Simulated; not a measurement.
Level of theory: DFT PBE, scalar-relativistic, plane waves, PAW. All cells share a 420 eV cutoff and Γ-centred k meshes spaced at most about 0.3 Å⁻¹ (2π included). No spin polarisation in the final relaxations.

All energies are static (0 K, no zero-point motion).

Two relaxed structures of TiS3:

A.

Space group P2_1/m (No. 11). a = 5.032 Å, b = 3.418 Å, c = 9.718 Å, α = 90.00°, β = 96.44°, γ = 90.00°
| atom | site | symmetry | x | y | z |
| --- | --- | --- | --- | --- | --- |
| Ti | 2e | m | 0.2802 | 0.2500 | 0.6387 |
| S | 2e | m | 0.4827 | 0.2500 | 0.2054 |
| S | 2e | m | 0.7597 | 0.2500 | 0.5455 |
| S | 2e | m | 0.8905 | 0.2500 | 0.2061 |

B.

Space group Amm2 (No. 38). a = 6.089 Å, b = 7.831 Å, c = 6.909 Å, α = 90.00°, β = 90.00°, γ = 90.00°
| atom | site | symmetry | x | y | z |
| --- | --- | --- | --- | --- | --- |
| Ti | 2a | mm2 | 0.0000 | 0.0000 | 0.0581 |
| S | 4d | m.. | 0.0000 | 0.7063 | 0.3399 |
| S | 2a | mm2 | 0.0000 | 0.0000 | 0.3932 |

**Question.** Which would you expect to be lower, and how large is the difference?

**Answer.** A is lower, by 0.75 eV/atom. A has space group P2_1/m (No. 11), 20.8 Å³/atom and a gap of 0.25 eV on its mesh; B has space group Amm2 (No. 38), 41.2 Å³/atom and a gap of 0.78 eV. Counting S atoms around Ti (those within 1.25 times the shortest such distance or 1.15 times the sum of covalent radii, 1.27 where that leaves under three; a plus sign parts nearer from farther groups), A has Ti 8 and B has Ti 3+2. A holds S–S pairs (shortest 2.05 Å); B holds S–S units of three or more atoms (shortest 2.33 Å). In A, Ti is surrounded by 6 S at 2.47–2.50 Å and 2 S at 2.67 Å; S on its first site has 1 S at 2.05 Å and 2 Ti at 2.50 Å; S on its second site is surrounded by 2 Ti at 2.47 Å and 2 Ti at 2.67 Å; 1 more site not described. In B, Ti is surrounded by 3 S at 2.21–2.32 Å and 2 S at 3.01 Å; S on a site of symmetry m is surrounded by 1 Ti at 2.21 Å and 1 S at 2.33 Å; around S on a site of symmetry mm2 lie 1 Ti at 2.32 Å and 2 S at 2.33 Å. Origin: A is a measured cell (COD), relaxed; B was invented.

Weakly bound directions are ill-defined at this level, which has no dispersion term (P2_1/m, Amm2), and this can change margins and order among such cells. Kohn–Sham gaps at this level usually fall short of measured ones. Cells relaxed within their symmetry can be saddle points.

The preference for A is what bonding arguments predict, and its size suggests that covalent and ionic bonding, rather than weak attraction between layers, decides the order. A is the familiar trichalcogenide arrangement: one sulfide and one disulfide per titanium give Ti(IV) with an empty d shell, and the S–S distance of 2.05 Å is that of a normal single bond.

B places all its atoms in flat, widely separated sheets, leaving titanium with only three close sulfur neighbours and little of the Ti–S bonding and Madelung energy that a small, highly charged cation demands. Its S₃ units are nearly linear, with bonds stretched to 2.33 Å. If titanium is again Ti(IV), each unit carries four extra electrons and is isoelectronic with triiodide, which points to weak, electron-rich three-centre bonding. The wider gap of B is therefore no sign of greater stability; it probably reflects narrow bands in a poorly connected structure. The comparison doesn't test whether A is stable against decomposition into TiS₂ and sulfur.

Cost: of two of the runs behind this (PBE cell relaxation; inputs of 4 to 8 atoms), the shorter needed 27 s of wall time and the longer 3.1 min, on one thread of Intel Xeon Platinum 8488C (Sapphire Rapids). Launch command: `dft run input.yaml --threads 1 --pin off --max-ram 2560MiB --backend cpu --events-out ev --progress --plain --runs-dir out`. The hosts were shared, so the times are rough. The program was a development build.
